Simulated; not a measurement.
B2O3 (Cmc2_1) by several functionals

All numbers come from an electronic-structure code. The values are computed, spin-unpolarised, and not measurements.

B2O3 (Cmc2_1) from a database structure, relaxed with r2SCAN. The symmetry is Cmc2_1 (No. 36, orthorhombic); conventional cell a = 7.808 Å, b = 4.617 Å, c = 4.132 Å, 7.45 Å³ an atom. B has 4 O at 1.38–1.51 Å; O has 2 B at 1.38 Å; O has 3 B at 1.49–1.51 Å.

```xyz
10
Lattice="3.9041 -2.3084 0.0000 3.9041 2.3084 0.0000 0.0000 0.0000 4.1322" Properties=species:S:1:pos:R:3 pbc="T T T"
B     1.2888   -0.7346    1.7859
B     6.5194    0.7346    3.8521
B     1.2888    0.7346    3.8521
B     6.5194   -0.7346    1.7859
O     3.9041    1.1758    2.0649
O     3.9041   -1.1758    4.1311
O     6.1752    0.6020    2.4035
O     1.6330   -0.6020    0.3374
O     6.1752   -0.6020    0.3374
O     1.6330    0.6020    2.4035
```

Relaxed lattice by functional, symmetry kept:
```
functional  k mesh  a (Å)  b (Å)  c (Å)  volume (Å³/atom)
       PBE   6×6×6  7.870  4.669  4.169              7.66
    r2SCAN   6×6×6  7.808  4.617  4.132              7.45
    PBEsol   6×6×6  7.826  4.625  4.135              7.48
```

Gaps on the r2SCAN cell, each the least over its mesh and the special points:

| level | k mesh | gap (eV) | kind | edges | least direct gap (eV) | rough cost |
| --- | --- | --- | --- | --- | --- | --- |
| r2SCAN | 6×6×6 | 9.36 | indirect | (-0.109, 0.109, 0.370) → Γ | 9.66 | 40 core-seconds |
| HSE06 | 6×6×6 | 10.63 | indirect | (-0.109, 0.109, 0.370) → Γ | 10.89 | 21 core-minutes |
| PBE0 | 6×6×6 | 11.40 | indirect | (-0.109, 0.109, 0.370) → Γ | 11.65 | 23 core-minutes |

Wave cutoffs: 420 eV, 500 eV (r2SCAN).
Points off the special ones are mesh points or PBE's searched band edges, reused at the other levels. PBE's own run along the path (8.65 eV) came before the search for the edges and missed one, so it isn't listed.
Costs come from shared machines and give only the order. The runs had 4 threads of AMD EPYC (Zen 3), with other jobs on the host.

HSE06 gives an indirect gap of 10.63 eV, from k = (-0.109, 0.109, 0.370) to Γ; the least direct gap is 10.89 eV at Γ. With r2SCAN, at Γ the top three valence levels group as 1+1+1 from the top, spread over 361 meV.

All these functionals give a gap of the same kind, indirect.

r2SCAN (ground state on 6×6×6): The clamped-ion dielectric constant comes out as 2.94, 2.84 and 2.89 along x, y and z. Born charges, averaged over directions: B +2.62, O -1.75 to -1.73 e.

On the PBEsol cell (a = 7.826 Å, b = 4.625 Å, c = 4.135 Å), with PBEsol: The zone-centre optical frequencies run from 278 to 1242 cm⁻¹, none imaginary (the rest of the zone wasn't tested). With the long-range field the highest mode reaches 1513 cm⁻¹. The electronic dielectric tensor ε∞ is 3.12, 2.97 and 3.02 along x, y and z. With the ions relaxed, ε⁰ is 6.3, 6.2 and 6.3 along x, y and z. Born charges, averaged over directions: B +2.59, O -1.73 e.

Coordinates of k points refer to the reciprocal vectors of the primitive cell of the runs.

The meshes of the hybrids are coarse, so their gaps aren't converged to the digits shown.

The splittings at Γ are without spin-orbit coupling, which regroups them where it is of like size or larger.
